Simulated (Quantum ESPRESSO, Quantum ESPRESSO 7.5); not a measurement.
**Tuning the work function of Au(111)**

Aim: how a monolayer of each of several elements shifts the work function of Au(111).

Calculated with Quantum ESPRESSO 7.5; plane-wave DFT, PBE, GBRV ultrasoft pseudopotentials.

**Measured values to reproduce.**

“Properties of real metallic surfaces: Effects of density functional semilocality and van der Waals nonlocality” (2017, arxiv:1702.08515) quotes from earlier work for Au (clean (111) face, which reconstructs): work function (clean (111) face, which reconstructs) 5.33 eV.

## (1) The structure

The cell holds 5 atoms: 5 Au. Cell: a = 2.885 Å, b = 2.885 Å, c = 25.422 Å, α = 90.0°, β = 90.0°, γ = 60.0°. It derives from Au. Vacuum lies along c.

This is the clean slab. Each overlayer is one atom a surface cell, set on the fcc site and held there by symmetry.

## (2) Relaxing the ions, clean face, with nosym = False

A first try, with the settings that serve most slabs.

Input file clean.relax.try.in:

```
&control
  prefix = 'clean.relax'
  outdir = './out'
  pseudo_dir = './pseudo'
  nstep = 40
  forc_conv_thr = 0.001
  calculation = 'relax'
/
&system
  ibrav = 0
  nat = 5
  ntyp = 1
  ecutwfc = 40
  ecutrho = 200
  occupations = 'smearing'
  smearing = 'mv'
  degauss = 0.02
/
&electrons
  conv_thr = 1e-07
  mixing_beta = 0.4
  electron_maxstep = 120
  mixing_mode = 'local-TF'
/
&ions
/
ATOMIC_SPECIES
  Au  196.9666  au_pbe_v1.uspp.F.UPF
CELL_PARAMETERS angstrom
  2.88499566724111 0.00000000000000 0.00000000000000
  1.44249783362056 2.49847953763884 0.00000000000000
  0.00000000000000 0.00000000000000 25.42235639317470
ATOMIC_POSITIONS crystal
  Au  0.666666666700 0.666666666700 0.314683653878 0 0 0
  Au  0.000000000000 0.000000000000 0.407341826939 0 0 0
  Au  0.333333333300 0.333333333300 0.500000000000 0 0 0
  Au  0.666666666700 0.666666666700 0.592658173061
  Au  0.000000000000 0.000000000000 0.685316346122
K_POINTS automatic
  12 12 1 0 0 0
```

The run is started by

```bash
$ OMP_NUM_THREADS=1 mpirun -n 4 pw.x -nk 4 -in clean.relax.try.in > clean.relax.try.out
```

Log:

```text
Program PWSCF v.7.5 starts
[citation notice left out]

     Parallel version (MPI & OpenMP), running on       4 processor cores
     Number of MPI processes:                 4
     Threads/MPI process:                     1

     MPI processes distributed on     1 nodes
[...]
Current dimensions of program PWSCF are:
     Max number of different atomic species (ntypx) = 10
     Max number of k-points (npk) =  40000
     Max angular momentum in pseudopotentials (lmaxx) =  4
     Message from routine setup:
     using ibrav=0 with symmetry is DISCOURAGED, use correct ibrav instead

     K-points division:     npool     =       4
     Subspace diagonalization in iterative solution of the eigenvalue problem:
     a serial algorithm will be used

     G-vector sticks info
     --------------------
     sticks:   dense  smooth     PW     G-vecs:    dense   smooth      PW
     Sum         421     313    109                59221    41965    7887

     Using Slab Decomposition

     bravais-lattice index     =            0
     lattice parameter (alat)  =       5.4519  a.u.
     unit-cell volume          =    1236.6117 (a.u.)^3
     number of atoms/cell      =            5
     number of atomic types    =            1
     number of electrons       =        55.00
     number of Kohn-Sham states=           34
     kinetic-energy cutoff     =      40.0000  Ry
     charge density cutoff     =     200.0000  Ry
     scf convergence threshold =      1.0E-07
     mixing beta               =       0.4000
     number of iterations used =            8  local-TF  mixing
     energy convergence thresh.=      1.0E-04
     force convergence thresh. =      1.0E-03
     Exchange-correlation= SLA  PW   PBE  PBE
                           (   1   4   3   4   0   0   0)
     nstep                     =           40

[...]
PseudoPot. # 1 for Au read from file:
     ./pseudo/au_pbe_v1.uspp.F.UPF
     Pseudo is Ultrasoft + core correction, Zval = 11.0
     Generated by new atomic code, or converted to UPF format
     Using radial grid of  985 points,  7 beta functions with:
                l(1) =   0
                l(2) =   0
                l(3) =   1
                l(4) =   1
                l(5) =   2
                l(6) =   2
                l(7) =   3
     Q(r) pseudized with  6 coefficients,  rinner =    1.900   1.900   1.900
                                                       1.900   1.900   1.900
                                                       1.900

     atomic species   valence    mass     pseudopotential
     Au               11.00   196.96660     Au( 1.00)

     12 Sym. Ops., with inversion, found ( 6 have fractional translation)

   Cartesian axes

[...]
iteration #  2     ecut=    40.00 Ry     beta= 0.40
[...]
negative rho (up, down):  6.576E-03 0.000E+00

[...]
total energy              =    -574.86397628 Ry
     estimated scf accuracy    <       0.11820842 Ry

[...]
iteration # 13     ecut=    40.00 Ry     beta= 0.40
[...]
negative rho (up, down):  9.566E-05 0.000E+00

[...]
total energy              =    -574.88850429 Ry
     estimated scf accuracy    <       0.00000013 Ry

     iteration # 14     ecut=    40.00 Ry     beta= 0.40
[...]
negative rho (up, down):  8.615E-05 0.000E+00

[...]
End of self-consistent calculation

          k = 0.0000 0.0000 0.0000 (  5401 PWs)   bands (ev):

    -5.0854  -4.2470  -3.2267  -2.7094  -2.6759  -0.2989  -0.2256  -0.1986
    -0.1986  -0.0970  -0.0970  -0.0406  -0.0406   0.1450   0.3285   0.3285
     0.3615   0.3615   1.2486   1.2986   1.2986   1.4133   1.4133   1.7904
     1.7904   2.2449   2.2449   2.4766   2.4766   3.5190   4.4742   8.4595
     9.0060   9.1716

[...]
the Fermi energy is     4.4275 ev

!    total energy              =    -574.88850431 Ry
     estimated scf accuracy    <       0.00000002 Ry
     smearing contrib. (-TS)   =      -0.00043200 Ry
     internal energy E=F+TS    =    -574.88807231 Ry

     The total energy is F=E-TS. E is the sum of the following terms:
     one-electron contribution =   -3425.75647690 Ry
     hartree contribution      =    1759.65464687 Ry
     xc contribution           =    -311.22694780 Ry
     ewald contribution        =    1402.44070552 Ry

     convergence has been achieved in  14 iterations

     negative rho (up, down):  8.615E-05 0.000E+00

     Forces acting on atoms (cartesian axes, Ry/au):

     atom    1 type  1   force =     0.00000000    0.00000000   -0.01844727
     atom    2 type  1   force =     0.00000000    0.00000000    0.00563021
     atom    3 type  1   force =     0.00000000    0.00000000    0.00000000
     atom    4 type  1   force =     0.00000000    0.00000000   -0.00563021
     atom    5 type  1   force =     0.00000000    0.00000000    0.01844727

     Total force =     0.019287     Total SCF correction =     0.000697

     BFGS Geometry Optimization
     Energy error            =      2.6E-04 Ry
     Gradient error          =      1.8E-02 Ry/Bohr

     number of scf cycles    =   1
     number of bfgs steps    =   0

     energy             new  =    -574.8885043115 Ry

     new trust radius        =       0.0184472705 bohr
     new conv_thr            =       0.0000001000 Ry

ATOMIC_POSITIONS (crystal)
Au               0.6666666667        0.6666666667        0.3146836539    0   0   0
Au               0.0000000000        0.0000000000        0.4073418269    0   0   0
Au               0.3333333333        0.3333333333        0.5000000000    0   0   0
Au               0.6666666667        0.6666666667        0.5925409779
Au               0.0000000000        0.0000000000        0.6857003339

 %%%%%%%%%%%%%%%%%%%%%%%%%%%%%%%%%%%%%%%%%%%%%%%%%%%%%%%%%%%%%%%%%%%%%%%%%%%%%%
     Error in routine checkallsym (1):
     some of the original symmetry operations not satisfied
 %%%%%%%%%%%%%%%%%%%%%%%%%%%%%%%%%%%%%%%%%%%%%%%%%%%%%%%%%%%%%%%%%%%%%%%%%%%%%%

     stopping ...
[the rest left out]
```

Run time: 40 s. Hardware: 4 MPI ranks of Arm Neoverse V1, shared host; peak memory 0.64 GiB.

This try failed: “checkallsym (1): some of the original symmetry operations not satisfied”.

The message: “checkallsym (1): some of the original symmetry operations not satisfied”. The slab starts symmetric, and holding atoms on one side alone breaks that symmetry at the first step; without symmetry the check falls away, at the price of more k points.

## (3) Relaxing the ions, clean face

The run is repeated without symmetry.

The upper layers and the overlayer are relaxed in a plain periodic cell; the small field of the images is left in for this step. Atoms flagged 0 0 0 are held.

clean.relax.in is the input of step 2 with these lines changed:

```diff
@@ -17,2 +17,3 @@
   degauss = 0.02
+  nosym = .true.
 /
```

The run is started by

```bash
$ OMP_NUM_THREADS=1 mpirun -n 4 pw.x -nk 4 -in clean.relax.in > clean.relax.out
```

Log:

```text
[banner, memory and clock lines left out]
Program PWSCF v.7.5 starts
[citation notice left out]

[...]
bravais-lattice index     =            0
     lattice parameter (alat)  =       5.4519  a.u.
     unit-cell volume          =    1236.6117 (a.u.)^3
     number of atoms/cell      =            5
     number of atomic types    =            1
     number of electrons       =        55.00
     number of Kohn-Sham states=           34
     kinetic-energy cutoff     =      40.0000  Ry
     charge density cutoff     =     200.0000  Ry
     scf convergence threshold =      1.0E-07
     mixing beta               =       0.4000
     number of iterations used =            8  local-TF  mixing
     energy convergence thresh.=      1.0E-04
     force convergence thresh. =      1.0E-03
     Exchange-correlation= SLA  PW   PBE  PBE
                           (   1   4   3   4   0   0   0)
     nstep                     =           40

[...]
PseudoPot. # 1 for Au read from file:
     ./pseudo/au_pbe_v1.uspp.F.UPF
     Pseudo is Ultrasoft + core correction, Zval = 11.0
     Generated by new atomic code, or converted to UPF format
     Using radial grid of  985 points,  7 beta functions with:
                l(1) =   0
                l(2) =   0
                l(3) =   1
                l(4) =   1
                l(5) =   2
                l(6) =   2
                l(7) =   3
     Q(r) pseudized with  6 coefficients,  rinner =    1.900   1.900   1.900
                                                       1.900   1.900   1.900
                                                       1.900

     atomic species   valence    mass     pseudopotential
     Au               11.00   196.96660     Au( 1.00)

     No symmetry found

[...]
number of k points=    74  Marzari-Vanderbilt smearing, width (Ry)=  0.0200
[...]
Dense  grid:    59221 G-vectors     FFT dimensions: (  25,  25, 225)

     Smooth grid:    41965 G-vectors     FFT dimensions: (  24,  24, 200)

     Check: negative core charge=   -0.000007

     Initial potential from superposition of free atoms

     starting charge      54.9994, renormalised to      55.0000

     negative rho (up, down):  5.618E-05 0.000E+00
     Starting wfcs are   45 randomized atomic wfcs

     per-process dynamical memory:    93.3 Mb

     Self-consistent Calculation

     iteration #  1     ecut=    40.00 Ry     beta= 0.40
     Davidson diagonalization with overlap
     ethr =  1.00E-02,  avg # of iterations =  4.5

     Threshold (ethr) on eigenvalues was too large:
     Diagonalizing with lowered threshold

     Davidson diagonalization with overlap
     ethr =  5.79E-04,  avg # of iterations =  1.5

     negative rho (up, down):  2.198E-03 0.000E+00

     total energy              =    -574.90451197 Ry
     estimated scf accuracy    <       0.34624481 Ry

     iteration #  2     ecut=    40.00 Ry     beta= 0.40
[...]
negative rho (up, down):  6.583E-03 0.000E+00

[...]
total energy              =    -574.86396326 Ry
     estimated scf accuracy    <       0.11821957 Ry

     iteration #  3     ecut=    40.00 Ry     beta= 0.40
[...]
negative rho (up, down):  6.324E-03 0.000E+00

[...]
total energy              =    -574.88830402 Ry
     estimated scf accuracy    <       0.00272172 Ry

     iteration #  4     ecut=    40.00 Ry     beta= 0.40
[...]
negative rho (up, down):  6.456E-03 0.000E+00

[...]
total energy              =    -574.88848420 Ry
     estimated scf accuracy    <       0.00135245 Ry

     iteration #  5     ecut=    40.00 Ry     beta= 0.40
[...]
negative rho (up, down):  6.198E-03 0.000E+00

[...]
total energy              =    -574.88856723 Ry
     estimated scf accuracy    <       0.00067507 Ry

     iteration #  6     ecut=    40.00 Ry     beta= 0.40
[...]
negative rho (up, down):  4.846E-03 0.000E+00

[...]
total energy              =    -574.88856222 Ry
     estimated scf accuracy    <       0.00030641 Ry

[...]
iteration # 11     ecut=    40.00 Ry     beta= 0.40
[...]
negative rho (up, down):  1.578E-04 0.000E+00

[...]
total energy              =    -574.88850527 Ry
     estimated scf accuracy    <       0.00000744 Ry

     iteration # 12     ecut=    40.00 Ry     beta= 0.40
[...]
negative rho (up, down):  1.136E-04 0.000E+00

[...]
total energy              =    -574.88850592 Ry
     estimated scf accuracy    <       0.00000043 Ry

     iteration # 13     ecut=    40.00 Ry     beta= 0.40
[...]
negative rho (up, down):  1.008E-04 0.000E+00

[...]
total energy              =    -574.88850608 Ry
     estimated scf accuracy    <       0.00000016 Ry

     iteration # 14     ecut=    40.00 Ry     beta= 0.40
[...]
negative rho (up, down):  8.630E-05 0.000E+00

[...]
End of self-consistent calculation

          k = 0.0000 0.0000 0.0000 (  5401 PWs)   bands (ev):

    -5.0854  -4.2471  -3.2268  -2.7094  -2.6759  -0.2989  -0.2256  -0.1986
    -0.1986  -0.0970  -0.0970  -0.0406  -0.0406   0.1450   0.3285   0.3285
     0.3614   0.3614   1.2485   1.2986   1.2986   1.4133   1.4133   1.7904
     1.7904   2.2449   2.2449   2.4766   2.4766   3.5190   4.4741   8.4577
     9.0060   9.1690

          k = 0.0000 0.0962 0.0000 (  5377 PWs)   bands (ev):

    -4.8730  -4.0400  -3.0221  -2.5246  -2.4775  -0.4426  -0.3911  -0.2900
    -0.0961  -0.0703  -0.0499   0.0017   0.0848   0.0954   0.2841   0.3401
     0.4369   0.4915   0.8091   1.1740   1.1904   1.4437   1.4794   1.7915
     1.8580   2.0048   2.2465   2.4863   2.4979   3.9741   5.1086   8.5999
     9.1734   9.2814

[...]
the Fermi energy is     4.4274 ev

!    total energy              =    -574.88850610 Ry
     estimated scf accuracy    <       0.00000002 Ry
     smearing contrib. (-TS)   =      -0.00043203 Ry
     internal energy E=F+TS    =    -574.88807406 Ry

     The total energy is F=E-TS. E is the sum of the following terms:
     one-electron contribution =   -3425.75737729 Ry
     hartree contribution      =    1759.65548641 Ry
     xc contribution           =    -311.22688870 Ry
     ewald contribution        =    1402.44070552 Ry

     convergence has been achieved in  14 iterations

     negative rho (up, down):  8.630E-05 0.000E+00

     Forces acting on atoms (cartesian axes, Ry/au):

     atom    1 type  1   force =    -0.00000159    0.00000090   -0.01856142
     atom    2 type  1   force =     0.00000090    0.00000004    0.00563009
     atom    3 type  1   force =     0.00000107    0.00000010   -0.00001237
     atom    4 type  1   force =     0.00000095   -0.00000049   -0.00563279
     atom    5 type  1   force =    -0.00000133   -0.00000055    0.01857650

     Total force =     0.019412     Total SCF correction =     0.000498

     BFGS Geometry Optimization
     Energy error            =      2.6E-04 Ry
     Gradient error          =      1.9E-02 Ry/Bohr

     number of scf cycles    =   1
     number of bfgs steps    =   0

     energy             new  =    -574.8885060987 Ry

     new trust radius        =       0.0185764975 bohr
     new conv_thr            =       0.0000001000 Ry

ATOMIC_POSITIONS (crystal)
Au               0.6666666667        0.6666666667        0.3146836539    0   0   0
Au               0.0000000000        0.0000000000        0.4073418269    0   0   0
Au               0.3333333333        0.3333333333        0.5000000000    0   0   0
Au               0.6666668924        0.6666665621        0.5925409241
Au              -0.0000001850       -0.0000001167        0.6857030239

[...]
NEW-OLD atomic charge density approx. for the potential

     Check: negative core charge=   -0.000007

     negative rho (up, down):  8.527E-05 0.000E+00

     per-process dynamical memory:   118.1 Mb

     Self-consistent Calculation

     iteration #  1     ecut=    40.00 Ry     beta= 0.40
     Davidson diagonalization with overlap
     ethr =  1.00E-06,  avg # of iterations =  6.3

     Threshold (ethr) on eigenvalues was too large:
     Diagonalizing with lowered threshold

     Davidson diagonalization with overlap
     ethr =  4.75E-08,  avg # of iterations =  3.4

     negative rho (up, down):  8.387E-05 0.000E+00

     total energy              =    -574.88885705 Ry
     estimated scf accuracy    <       0.00003014 Ry

[...]
iteration #  5     ecut=    40.00 Ry     beta= 0.40
[...]
negative rho (up, down):  8.521E-05 0.000E+00

[...]
End of self-consistent calculation

[...]
the Fermi energy is     4.4232 ev

!    total energy              =    -574.88885617 Ry
     estimated scf accuracy    <       0.00000004 Ry
     smearing contrib. (-TS)   =      -0.00041689 Ry
     internal energy E=F+TS    =    -574.88843928 Ry

     The total energy is F=E-TS. E is the sum of the following terms:
     one-electron contribution =   -3421.78819407 Ry
     hartree contribution      =    1757.67095196 Ry
     xc contribution           =    -311.22380396 Ry
     ewald contribution        =    1400.45260679 Ry

     convergence has been achieved in   5 iterations

     negative rho (up, down):  8.521E-05 0.000E+00

     Forces acting on atoms (cartesian axes, Ry/au):

     atom    1 type  1   force =     0.00000020   -0.00000022   -0.01867731
     atom    2 type  1   force =     0.00000011   -0.00000011    0.00554626
     atom    3 type  1   force =     0.00000012   -0.00000008   -0.00065706
     atom    4 type  1   force =    -0.00000041    0.00000039   -0.00266091
     atom    5 type  1   force =    -0.00000003    0.00000002    0.01644901

     Total force =     0.016663     Total SCF correction =     0.001086
     Energy error            =      3.5E-04 Ry
     Gradient error          =      1.6E-02 Ry/Bohr

     number of scf cycles    =   2
     number of bfgs steps    =   1

     energy             old  =    -574.8885060987 Ry
     energy             new  =    -574.8888561749 Ry

     CASE: energy            _new < energy            _old

     WARNING: bfgs curvature condition failed, Theta= 0.940
     new trust radius        =       0.0204341472 bohr
     new conv_thr            =       0.0000000035 Ry

ATOMIC_POSITIONS (crystal)
Au               0.6666666667        0.6666666667        0.3146836539    0   0   0
Au               0.0000000000        0.0000000000        0.4073418269    0   0   0
Au               0.3333333333        0.3333333333        0.5000000000    0   0   0
Au               0.6666668028        0.6666666335        0.5924637152
Au              -0.0000002211       -0.0000001306        0.6861283694

[...]
NEW-OLD atomic charge density approx. for the potential

     Check: negative core charge=   -0.000007

     negative rho (up, down):  8.393E-05 0.000E+00

     per-process dynamical memory:   123.6 Mb

     Self-consistent Calculation

     iteration #  1     ecut=    40.00 Ry     beta= 0.40
     Davidson diagonalization with overlap
     ethr =  1.00E-06,  avg # of iterations =  6.7

     Threshold (ethr) on eigenvalues was too large:
     Diagonalizing with lowered threshold

     Davidson diagonalization with overlap
     ethr =  3.22E-08,  avg # of iterations =  2.4

     negative rho (up, down):  8.222E-05 0.000E+00

     total energy              =    -574.88917878 Ry
     estimated scf accuracy    <       0.00002002 Ry

[...]
iteration #  8     ecut=    40.00 Ry     beta= 0.40
[...]
negative rho (up, down):  8.380E-05 0.000E+00

[...]
End of self-consistent calculation

[...]
1.3392   1.5084   1.69
```

The job ended after 18 min (4 MPI ranks; peak memory 0.87 GiB; 72 min of CPU time).

The steps of the relaxation:

```
step  energy less that of the first step (eV)  largest force (eV/Å)
   1                                   0.0000                0.4776
   2                                  -0.0048                0.4229
   3                                  -0.0091                0.3701
   4                                  -0.0146                0.3020
   5                                  -0.0209                0.2160
   6                                  -0.0279                0.2547
   7                                  -0.0344                0.3318
   8                                  -0.0383                0.3356
   9                                  -0.0421                0.2918
  10                                  -0.0457                0.1992
  11                                  -0.0486                0.0742
  12                                  -0.0492                0.0104
```

The atoms that moved most (Å):

| atom | dx | dy | dz | length |
| --- | --- | --- | --- | --- |
| Au5 | 0.000 | 0.000 | 0.265 | 0.265 |
| Au4 | 0.000 | 0.000 | 0.105 | 0.105 |

The relaxation lowers the energy by 10 meV an atom. On the free atoms the largest force ends at 0.010 eV/Å.

Read from the output:

- free energy: -7821.8058 eV
- Fermi energy: 4.366 eV

[end of part 1 of 12]

[Logs are printed without paths, hosts, clocks, repeated set-up lines and the standing remarks that a program may print on its own settings, such as how far it seeks lower states.]

[Hosts, paths, dates, database ids (printed as entryN), source tags and the programs' standing remarks are cut or masked in the printed files.]

[Maps of the electrostatic potential energy from the unnamed code leave out the sawtooth potential of an applied field or a dipole correction, so their vacuum need not be flat; planar profiles and work functions include it.]
